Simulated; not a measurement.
**PtTeSe (TePtSe-type): one cell, many starting occupations (series 2)**

DFT+U has many self-consistent solutions. How far apart do the states of PtTeSe (TePtSe-type) lie when only the starting occupations change? Cell and atoms stay fixed.

Method: DFT r²SCAN+U (U_eff = 4 eV on Pt d), plane waves, PAW, no spin–orbit coupling unless a run says so.

## 1. The structure to begin with

Symmetry: P3m1, No. 156, trigonal system. Conventional cell: a = 3.908 Å, b = 3.908 Å, c = 5.342 Å, α = 90.00°, β = 90.00°, γ = 120.00°. Around Pt (site symmetry 3m) lie 3 Se at 2.59 Å and 3 Te at 2.65 Å. Se (site symmetry 3m) has 3 Pt at 2.59 Å as nearest neighbours. Around Te (site symmetry 3m) lie 3 Pt at 2.65 Å.

Coordinates:

```cif
data_structure
_symmetry_space_group_name_H-M 'P3m1'
_symmetry_Int_Tables_number 156
_cell_length_a 3.9077
_cell_length_b 3.9077
_cell_length_c 5.3424
_cell_angle_alpha 90.000
_cell_angle_beta 90.000
_cell_angle_gamma 120.000
_cell_volume 70.65
loop_
_atom_site_label
_atom_site_type_symbol
_atom_site_symmetry_multiplicity
_atom_site_Wyckoff_symbol
_atom_site_fract_x
_atom_site_fract_y
_atom_site_fract_z
_atom_site_occupancy
Pt1 Pt 1 b 0.33333 0.66667 0.99249 1
Se1 Se 1 c 0.66667 0.33333 0.75490 1
Te1 Te 1 a 0.00000 0.00000 0.25261 1
```

Magnetic order typed: ferromagnetic.

The runs: random orbitals: single harmonics, second filling; random orbitals: fully mixed, first filling; random orbitals: single harmonics, first filling; random orbitals: fully mixed, one electron more; random orbitals: drawn by pairs, first filling.

An earlier series on this cell reached its lowest free state from «from atoms, symmetry kept, no search», perhaps among other starts (it ended without moments).

## 2. Random orbitals: single harmonics, second filling

Contents of input.yaml:

```yaml
crystal:
  lattice:
    - [3.9076679, 0.0, 0.0]
    - [-1.95383395, 3.38413967, 0.0]
    - [0.0, 0.0, 5.34241515]
  atoms:
    - { symbol: Pt, position: [0.3333333333, 0.6666666667, 0.99248566], spin: 2.0 }
    - { symbol: Se, position: [0.6666666667, 0.3333333333, 0.75489867] }
    - { symbol: Te, position: [0.0, 0.0, 0.25261467] }
basis:
  ecutwfc: 500
  ecutrho_ratio: 4
kpoints:
  mp_grid: { grid: [6, 6, 4] }
hamiltonian:
  xc: r2scan
  hubbard:
    sites:
      - { site: 0, l: d, u_eff: 4.0, starting_ns: [{ spin: up, occupation_matrix: s0up }, { spin: down, occupation_matrix: s0down }] }
    occupation_matrices:
      s0up:
        matrix:
          - [0.02, 0.0, 0.0, 0.0, 0.0]
          - [0.0, 0.97, 0.0, 0.0, 0.0]
          - [0.0, 0.0, 0.97, 0.0, 0.0]
          - [0.0, 0.0, 0.0, 0.97, 0.0]
          - [0.0, 0.0, 0.0, 0.0, 0.97]
      s0down:
        matrix:
          - [0.02, 0.0, 0.0, 0.0, 0.0]
          - [0.0, 0.97, 0.0, 0.0, 0.0]
          - [0.0, 0.0, 0.02, 0.0, 0.0]
          - [0.0, 0.0, 0.0, 0.02, 0.0]
          - [0.0, 0.0, 0.0, 0.0, 0.97]
    ns_hold: until_converged
scf:
  occupations: { method: gaussian, width: 0.05 }
  lower_state_search: "off"
  max_iter: 150
output:
  forces: true
  stress: true
  eigenvalues: true
  populations: true
  hubbard: { sites: [{ site: 0, l: d }] }
magnetization:
  spin_polarized: true
```

The typed matrices put 0.97 on the chosen orbitals and 0.02 on the others, and are held until the SCF converges, then released.

The run is started by

```console
> dft run input.yaml --threads 4 --pin off --max-ram 6144MiB --backend cpu --events-out ev --progress --plain --runs-dir out
```

Output, cut to the lines that bear on the results:

```text
Warning: crystal.symmetry: narrowed to the stabiliser of the occupation matrices — unitary ops 6 → 2; lowered by the specified shell (site 0, l: d); largest admitted image defect 4.4e-16, smallest excluded 7.1e-1 — at a splitting's scale: the group the occupation matrices' own texture admits
Warning: RAYON_NUM_THREADS=4 ignored (pool sized by the plan → 4); use --threads N
Pt: projections on atomic orbitals take those of the free atom [Kr 4d10 4f14] 5s2 5p6 5d9 6s1, of charge +0.00 (hamiltonian.pseudopotentials.projection_atoms); the dataset's partial waves leave at most 9.1e-5 of an orbital's norm unspanned inside its sphere
Se: projections on atomic orbitals take those of the free atom [Ar] 3d10 4s2 4p4, of charge +0.00 (hamiltonian.pseudopotentials.projection_atoms); the dataset's partial waves leave at most 2.3e-6 of an orbital's norm unspanned inside its sphere
Te: projections on atomic orbitals take those of the free atom [Kr] 4d10 5s2 5p4, of charge +0.00 (hamiltonian.pseudopotentials.projection_atoms); the dataset's partial waves leave at most 7.8e-6 of an orbital's norm unspanned inside its sphere
[...]
Pseudopotentials: kind: paw
Pseudopotential: Pt, paw, valence charge 18, recommended cutoff 500 eV (meta_gga), Pt.paw
Pseudopotential: Se, paw, valence charge 16, recommended cutoff 500 eV (meta_gga), Se.paw
Pseudopotential: Te, paw, valence charge 16, recommended cutoff 500 eV (meta_gga), Te.paw
Functional definition: r2SCAN
[...]
Crystal: 3 atoms, lattice volume = 70.649 Å³
Basis set: ecut = 500 eV, 1789 PW (Γ), exchange–correlation on 120×120×160 points (64 copies of the dense FFT grid, shifted against one another)
Bands: 32, of which v1, the nominal top of the filled ones, is band 25 counted from 1 (24 counted from 0)
Symmetry: 2 space group operations
k-points: 47 of 144 (time reversal used)
[...]
WARN: the starting moments were not kept: the SCF closed with an absolute magnetisation of 1.7e-5 μB, where they sum to 2 μB in size (1 site). That is at most 0.1 of that sum. Measured as dr2_m measures the in/out step, that magnetisation stands 4.6e-11 eV from none, at or under the [...]
WARN: hamiltonian.hubbard: on 2 of 2 specified blocks the occupation matrix of this SCF's result fails the test of the specified filling. At site 0 ↑ (sites count from 0 in the list of atoms of the cell that this SCF solves) the least filled combination of the orbitals specified full has [...]
Free energy (F): -25009.282819 eV
[...]
E sigma→0 (E₀):  -25009.282048 eV
Entropy (-TS):   -0.001542 eV (-0.514 meV/atom)
Fermi energy:    12.348606 eV
[...]
--- Specified on-site occupations, and those of the state reported ---
  electrons in the specified blocks: 5.9000 specified, 8.9521 found
  site 0 (l=d) ↓: largest change of an orbital's occupation 0.9634; electrons 2.0000 specified, 4.4761 found; spectral distance 1.4254
  site 0 (l=d) ↑: largest change of an orbital's occupation 0.9619; electrons 3.9000 specified, 4.4761 found; spectral distance 0.7721
--- Forces (eV/Å), atoms counted from 1 ---
  atom   1  Pt     0.00000000     0.00000007     0.00390100
  atom   2  Se     0.00000000     0.00000006    -0.11319558
  atom   3  Te     0.00000000     0.00000008     0.10929444
[...]
--- Stress (GPa, compression-positive) ---
        0.412414       0.000000       0.000000
        0.000000       0.412414       0.000003
        0.000000       0.000003      -0.290579
  P = ⅓ Tr σ = 0.1781 GPa (1.781 kbar)
--- Band table (eV; the first three rows and the last of 94) ---
[...]
Occupation matrices written to <dir>
--- Löwdin populations: 3 sites ---
  site symbol       q [e]    m [muB]
     0     Pt     17.7223     0.0000
     1     Se     16.2728     0.0000
     2     Te     15.7972     0.0000
  spilling = 0.004155 (of n_electrons = 50.000000)
--- Occupation matrices: 1 shell (run DFT+U table (all-electron-ortho-atomic); ε = 4.86e-4) ---
  Pt0 d_5D: site group C3v (3m)
  Pt0 d_5D up     Tr n = 4.4761  λ = 0.764 0.764 0.982 0.983 0.983  [2× xz 0.31 E(1.00) | z2 1.00 A1(1.00) | 2× xy 0.31 E(1.00)]
  Pt0 d_5D dn     Tr n = 4.4761  λ = 0.764 0.764 0.982 0.983 0.983  [2× yz 0.31 E(1.00) | z2 1.00 A1(1.00) | 2× x2-y2 0.31 E(1.00)]
  specified occupation → Pt0 d_5D up: matrix, ‖Δ‖_F = 1.0053, Tr Δ = -0.5761, displaced = 0.7007, d_λ = 0.7721; orbital distance = 1.2247
  specified occupation → Pt0 d_5D dn: matrix, ‖Δ‖_F = 1.5650, Tr Δ = -2.4761, displaced = 1.4444, d_λ = 1.4254; orbital distance = 1.4142
  Tr n, λ and their labels are of the run-group-symmetrised matrices; stabiliser: 12 of 12 elements of G0×{1,Θ} (closed), max defect 6.0e-6 at τ = 1.0e-4
```

It took 51 s on 4 threads of Arm Neoverse V2, shared host; peak memory 0.7 GiB.

It ends with no gap, pressure 0.2 GPa, no moment over 0.05 μB in any sphere, largest force component 0.11 eV/Å, 2 symmetry operations imposed. The program reports that the typed filling wasn't kept.

The shells' filling, with natural orbitals sorted by occupation:

```tsv
shell	channel	electrons	over 0.8	0.2 to 0.8	under 0.2
Pt 5d (atom 1)	up	4.48	3	2	0
Pt 5d (atom 1)	down	4.48	3	2	0
```

## 3. Random orbitals: fully mixed, first filling

Edit input.yaml of step 2 so:

```diff
@@ -6,3 +6,3 @@
   atoms:
-    - { symbol: Pt, position: [0.3333333333, 0.6666666667, 0.99248566], spin: 2.0 }
+    - { symbol: Pt, position: [0.3333333333, 0.6666666667, 0.99248566], spin: 4.0 }
     - { symbol: Se, position: [0.6666666667, 0.3333333333, 0.75489867] }
@@ -22,3 +22,3 @@
         matrix:
-          - [0.02, 0.0, 0.0, 0.0, 0.0]
+          - [0.97, 0.0, 0.0, 0.0, 0.0]
           - [0.0, 0.97, 0.0, 0.0, 0.0]
@@ -29,8 +29,8 @@
         matrix:
-          - [0.02, 0.0, 0.0, 0.0, 0.0]
-          - [0.0, 0.97, 0.0, 0.0, 0.0]
-          - [0.0, 0.0, 0.02, 0.0, 0.0]
-          - [0.0, 0.0, 0.0, 0.02, 0.0]
-          - [0.0, 0.0, 0.0, 0.0, 0.97]
-    ns_hold: until_converged
+          - [0.02086, 0.0086, -0.01319, -0.00143, -0.0238]
+          - [0.0086, 0.10602, -0.1319, -0.01434, -0.238]
+          - [-0.01319, -0.1319, 0.22225, 0.02198, 0.36494]
+          - [-0.00143, -0.01434, 0.02198, 0.02239, 0.03967]
+          - [-0.0238, -0.238, 0.36494, 0.03967, 0.67847]
+    ns_hold: { iters: 12 }
 scf:
```

The typed matrices put 0.97 on the chosen orbitals and 0.02 on the others, and are held for 12 cycles.

The run is started by

```console
> dft run input.yaml --threads 4 --pin off --max-ram 6144MiB --backend cpu --events-out ev --progress --plain --runs-dir out
```

Output, cut to the lines that bear on the results:

```text
Warning: crystal.symmetry: narrowed to the stabiliser of the occupation matrices — unitary ops 6 → 1; lowered by the specified shell (site 0, l: d); largest admitted image defect 4.4e-16, smallest excluded 4.6e-1 — at a splitting's scale: the group the occupation matrices' own texture admits
Warning: RAYON_NUM_THREADS=4 ignored (pool sized by the plan → 4); use --threads N
Pt: projections on atomic orbitals take those of the free atom [Kr 4d10 4f14] 5s2 5p6 5d9 6s1, of charge +0.00 (hamiltonian.pseudopotentials.projection_atoms); the dataset's partial waves leave at most 9.1e-5 of an orbital's norm unspanned inside its sphere
Se: projections on atomic orbitals take those of the free atom [Ar] 3d10 4s2 4p4, of charge +0.00 (hamiltonian.pseudopotentials.projection_atoms); the dataset's partial waves leave at most 2.3e-6 of an orbital's norm unspanned inside its sphere
Te: projections on atomic orbitals take those of the free atom [Kr] 4d10 5s2 5p4, of charge +0.00 (hamiltonian.pseudopotentials.projection_atoms); the dataset's partial waves leave at most 7.8e-6 of an orbital's norm unspanned inside its sphere
[...]
[... 2 set-up lines as earlier in the session ...]
[...]
WARN: the starting moments were not kept: the SCF closed with an absolute magnetisation of 1.6e-5 μB, where they sum to 4 μB in size (1 site). That is at most 0.1 of that sum. Measured as dr2_m measures the in/out step, that magnetisation stands 4.5e-11 eV from none, at or under the [...]
WARN: hamiltonian.hubbard: on 1 of 2 specified blocks the occupation matrix of this SCF's result fails the test of the specified filling. At site 0 ↓ (sites count from 0 in the list of atoms of the cell that this SCF solves) the least filled combination of the orbitals specified full has [...]
--- Forces (eV/Å), atoms counted from 1 ---
  atom   1  Pt     0.00000011    -0.00000057     0.00390045
  atom   2  Se     0.00000064    -0.00000040    -0.11319367
  atom   3  Te    -0.00000059     0.00000003     0.10929313
[...]
--- Stress (GPa, compression-positive) ---
        0.412404      -0.000007      -0.000004
       -0.000007       0.412395       0.000007
       -0.000004       0.000007      -0.290592
  P = ⅓ Tr σ = 0.1781 GPa (1.781 kbar)
--- Band table (eV; the first three rows and the last of 152) ---
[...]
Occupation matrices written to <dir>
--- Löwdin populations: 3 sites ---
  site symbol       q [e]    m [muB]
     0     Pt     17.7223     0.0000
     1     Se     16.2728     0.0000
     2     Te     15.7972    -0.0000
  spilling = 0.004155 (of n_electrons = 50.000000)
--- Occupation matrices: 1 shell (run DFT+U table (all-electron-ortho-atomic); ε = 7.90e-4) ---
  Pt0 d_5D: site group C3v (3m)
  Pt0 d_5D up     Tr n = 4.4761  λ = 0.764 0.764 0.982 0.983 0.983  [2× xz 0.31 E(1.00) | z2 1.00 A1(1.00) | 2× xy 0.31 E(1.00)]
  Pt0 d_5D dn     Tr n = 4.4761  λ = 0.764 0.764 0.982 0.983 0.983  [2× xz 0.31 E(1.00) | z2 1.00 A1(1.00) | 2× xy 0.31 E(1.00)]
  specified occupation → Pt0 d_5D up: matrix, ‖Δ‖_F = 0.2926, Tr Δ = +0.3739, displaced = 0.2257, d_λ = 0.2926; orbital distance = 0.0000
  specified occupation → Pt0 d_5D dn: matrix, ‖Δ‖_F = 1.7997, Tr Δ = -3.4261, displaced = 1.8569, d_λ = 1.7204; orbital distance = 1.0815
  Tr n, λ and their labels are of the run-group-symmetrised matrices; stabiliser: 12 of 12 elements of G0×{1,Θ} (closed), max defect 6.7e-6 at τ = 1.7e-4
```

Wall time 66 s (4 threads of Arm Neoverse V2, shared host); peak memory 0.81 GiB.

It ends with no gap, pressure 0.2 GPa, no moment over 0.05 μB in any sphere, largest force component 0.11 eV/Å, 1 symmetry operation imposed. The program reports that the typed filling wasn't kept.

The shells' filling, with natural orbitals sorted by occupation:

```tsv
shell	channel	electrons	over 0.8	0.2 to 0.8	under 0.2
Pt 5d (atom 1)	up	4.48	3	2	0
Pt 5d (atom 1)	down	4.48	3	2	0
```

## 4. Random orbitals: single harmonics, first filling

Edit input.yaml of step 3 so:

```diff
@@ -29,8 +29,8 @@
         matrix:
-          - [0.02086, 0.0086, -0.01319, -0.00143, -0.0238]
-          - [0.0086, 0.10602, -0.1319, -0.01434, -0.238]
-          - [-0.01319, -0.1319, 0.22225, 0.02198, 0.36494]
-          - [-0.00143, -0.01434, 0.02198, 0.02239, 0.03967]
-          - [-0.0238, -0.238, 0.36494, 0.03967, 0.67847]
-    ns_hold: { iters: 12 }
+          - [0.02, 0.0, 0.0, 0.0, 0.0]
+          - [0.0, 0.97, 0.0, 0.0, 0.0]
+          - [0.0, 0.0, 0.02, 0.0, 0.0]
+          - [0.0, 0.0, 0.0, 0.02, 0.0]
+          - [0.0, 0.0, 0.0, 0.0, 0.02]
+    ns_hold: { iters: 5 }
 scf:
```

The typed matrices put 0.97 on the chosen orbitals and 0.02 on the others, and are held for 5 cycles.

The run is started by

```console
> dft run input.yaml --threads 4 --pin off --max-ram 6144MiB --backend cpu --events-out ev --progress --plain --runs-dir out
```

Output, cut to the lines that bear on the results:

```text
Warning: crystal.symmetry: narrowed to the stabiliser of the occupation matrices — unitary ops 6 → 2; lowered by the specified shell (site 0, l: d); largest admitted image defect 4.4e-16, smallest excluded 7.1e-1 — at a splitting's scale: the group the occupation matrices' own texture admits
Warning: RAYON_NUM_THREADS=4 ignored (pool sized by the plan → 4); use --threads N
Pt: projections on atomic orbitals take those of the free atom [Kr 4d10 4f14] 5s2 5p6 5d9 6s1, of charge +0.00 (hamiltonian.pseudopotentials.projection_atoms); the dataset's partial waves leave at most 9.1e-5 of an orbital's norm unspanned inside its sphere
Se: projections on atomic orbitals take those of the free atom [Ar] 3d10 4s2 4p4, of charge +0.00 (hamiltonian.pseudopotentials.projection_atoms); the dataset's partial waves leave at most 2.3e-6 of an orbital's norm unspanned inside its sphere
Te: projections on atomic orbitals take those of the free atom [Kr] 4d10 5s2 5p4, of charge +0.00 (hamiltonian.pseudopotentials.projection_atoms); the dataset's partial waves leave at most 7.8e-6 of an orbital's norm unspanned inside its sphere
[...]
[... 2 set-up lines as earlier in the session ...]
[...]
WARN: the starting moments were not kept: the SCF closed with an absolute magnetisation of 9.1e-6 μB, where they sum to 4 μB in size (1 site). That is at most 0.1 of that sum. Measured as dr2_m measures the in/out step, that magnetisation stands 1.9e-11 eV from none, at or under the [...]
WARN: hamiltonian.hubbard: on 1 of 2 specified blocks the occupation matrix of this SCF's result fails the test of the specified filling. At site 0 ↓ (sites count from 0 in the list of atoms of the cell that this SCF solves) the least filled combination of the orbitals specified full has [...]
--- Forces (eV/Å), atoms counted from 1 ---
  atom   1  Pt     0.00000000     0.00000055     0.00389990
  atom   2  Se     0.00000000     0.00000021    -0.11319422
  atom   3  Te     0.00000000    -0.00000002     0.10929366
[...]
--- Stress (GPa, compression-positive) ---
        0.412412       0.000000       0.000000
        0.000000       0.412399       0.000003
        0.000000       0.000003      -0.290576
  P = ⅓ Tr σ = 0.1781 GPa (1.781 kbar)
--- Band table (eV; the first three rows and the last of 94) ---
[...]
Occupation matrices written to <dir>
--- Löwdin populations: 3 sites ---
  site symbol       q [e]    m [muB]
     0     Pt     17.7223     0.0000
     1     Se     16.2728     0.0000
     2     Te     15.7972    -0.0000
  spilling = 0.004155 (of n_electrons = 50.000000)
--- Occupation matrices: 1 shell (run DFT+U table (all-electron-ortho-atomic); ε = 3.77e-4) ---
  Pt0 d_5D: site group C3v (3m)
  Pt0 d_5D up     Tr n = 4.4761  λ = 0.764 0.764 0.982 0.983 0.983  [2× yz 0.31 E(1.00) | z2 1.00 A1(1.00) | 2× x2-y2 0.31 E(1.00)]
  Pt0 d_5D dn     Tr n = 4.4761  λ = 0.764 0.764 0.982 0.983 0.983  [2× xz 0.31 E(1.00) | z2 1.00 A1(1.00) | 2× xy 0.31 E(1.00)]
  specified occupation → Pt0 d_5D up: matrix, ‖Δ‖_F = 0.2926, Tr Δ = +0.3739, displaced = 0.2257, d_λ = 0.2926; orbital distance = 0.0000
  specified occupation → Pt0 d_5D dn: matrix, ‖Δ‖_F = 1.7951, Tr Δ = -3.4261, displaced = 1.8489, d_λ = 1.7204; orbital distance = 1.0625
  Tr n, λ and their labels are of the run-group-symmetrised matrices; stabiliser: 12 of 12 elements of G0×{1,Θ} (closed), max defect 4.4e-6 at τ = 8.0e-5
```

It took 32 s on 4 threads of Arm Neoverse V2, shared host; peak memory 0.71 GiB.

End state: no gap, pressure 0.2 GPa, no moment over 0.05 μB in any sphere, largest force component 0.11 eV/Å, 2 symmetry operations imposed. The program reports that the typed filling wasn't kept.

How the shells are filled (orbitals counted by the eigenvalues of the occupation matrices):

```tsv
shell	channel	electrons	over 0.8	0.2 to 0.8	under 0.2
Pt 5d (atom 1)	up	4.48	3	2	0
Pt 5d (atom 1)	down	4.48	3	2	0
```

[end of part 1 of 2]
